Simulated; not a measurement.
# InBi: what symmetry allows forces and stress to be

```yaml
crystal:
  lattice:
    - [4.97200, 0.00000, 0.00000]
    - [0.00000, 4.97200, 0.00000]
    - [0.00000, 0.00000, 4.83000]
  atoms:
    - { symbol: In, position: [0.00000, 0.00000, 0.00000] }
    - { symbol: In, position: [0.53017, 0.50000, 0.00000] }
    - { symbol: Bi, position: [0.00000, 0.50000, 0.38550] }
    - { symbol: Bi, position: [0.50000, 0.00000, 0.61450] }
```

These are results of an electronic-structure code, DFT PBEsol, scalar-relativistic, plane waves, PAW, not measurements.

Settings: cutoff 420 eV, Γ-centred mesh 8×8×8 on the computed 4-atom cell, Gaussian smearing of 0.10 eV; no spin polarisation.

This distorted cell has space group Pm, with 2 operations.

**Question.** Without a calculation: in which directions can each atom feel a force?

**Answer.** A force must be left unchanged by every operation that keeps its atom in place, so it lies in the space that those operations leave fixed. Atoms that the group maps onto each other feel forces of one size.
| atom | site symmetry | operations at the site | equivalent to atom | allowed force (Cartesian) |
| --- | --- | --- | --- | --- |
| In1 | m | 2 | 1 | in the plane normal to (0.00, 1.00, 0.00) |
| In2 | m | 2 | 2 | in the plane normal to (0.00, 1.00, 0.00) |
| Bi3 | m | 2 | 3 | in the plane normal to (0.00, 1.00, 0.00) |
| Bi4 | m | 2 | 4 | in the plane normal to (0.00, 1.00, 0.00) |

That leaves 8 independent force components of 12, tied by 2 conditions that the forces sum to zero, so 6 remain. A relaxation in this cell that keeps the symmetry moves the atoms in these directions alone.

**Question.** And the stress tensor?

**Answer.** It must be invariant under the point group, which leaves 4 independent components: yz, xy vanish.

**Question.** Do the computed values obey this?

**Answer.** Yes. Forces (eV/Å):
```
In1  0.161  0.000 -0.004
In2 -0.404  0.000 -0.091
Bi3  0.306  0.000  0.266
Bi4 -0.062  0.000 -0.171
```

Stress (GPa, compression positive, xx yy zz yz xz xy): -0.68 -0.93 0.28 0.00 0.88 0.00. The program imposes the same operations on density, forces and stress, so this confirms the analysis and is no independent test of the calculation.

Spin–orbit coupling is left out, which can shift energies with elements as heavy as these.

Run time: the PBEsol single point behind this (4 atoms in its input) needed 74 s on one thread (processor not recorded). Command: `dft run input.yaml --threads 1 --pin off --max-ram 1331MiB --backend cpu --events-out ev --progress --plain --runs-dir out`. The program was a development build.
